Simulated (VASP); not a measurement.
# Al2Ru: single point with PBE

The system is Al2Ru.

```
Al Ru
1.0
    -1.56042    1.56042    4.22181
     1.56042   -1.56042    4.22181
     1.56042    1.56042   -4.22181
Al Ru
2 1
Direct
  0.65920 0.65920 0.00000
  0.34080 0.34080 0.00000
  0.00000 0.00000 0.00000
```

The cell comes from a database or a generator and needn't be the stable form of this composition.

```
Program             : VASP 6.6.1
Task                : single point
Functional          : PBE
Potentials or basis : VASP PAW PBE potentials, release 64 (Al, Ru_pv)
Cutoff              : 520 eV
k mesh              : 8 × 8 × 8
Occupations         : gaussian, width 0.1 eV
Spin                : no spin polarisation
```

- Pressure: 3.9 GPa
- Largest force: 0.040 eV/Å
- Band gap on the k mesh: none (metal or under the smearing width)

Forces on the atoms (eV/Å):
```
Al   0.000  0.000  0.040
Al   0.000  0.000 -0.040
Ru   0.000  0.000  0.000
```

Stress tensor (GPa, compression positive):
```
4.27 0.00 0.00
0.00 4.27 0.00
0.00 0.00 3.27
```

Levels at points of the mesh, in eV from the Fermi level:
```csv
k point,band 6,band 7,band 8,band 9,band 10,band 11,band 12,band 13,band 14,band 15
"(0.00, 0.00, 0.00)",-3.83,-2.03,-2.03,-2.03,-1.01,2.36,4.63,6.10,6.10,6.17
"(0.50, 0.00, 0.00)",-4.63,-2.96,-2.79,-2.59,-1.47,0.55,3.01,5.07,6.95,8.44
"(0.50, 0.50, 0.00)",-3.52,-3.46,-3.12,-1.33,-0.36,0.26,1.80,1.95,4.76,5.32
"(0.50, 0.50, 0.50)",-4.00,-2.65,-1.60,-1.60,-0.98,3.11,3.11,6.25,6.42,8.46
```

It took 29 s on 1 thread of Intel(R) Xeon(R) 6975P-C (Granite Rapids), with other jobs on the host, peak memory 0.21 GiB.
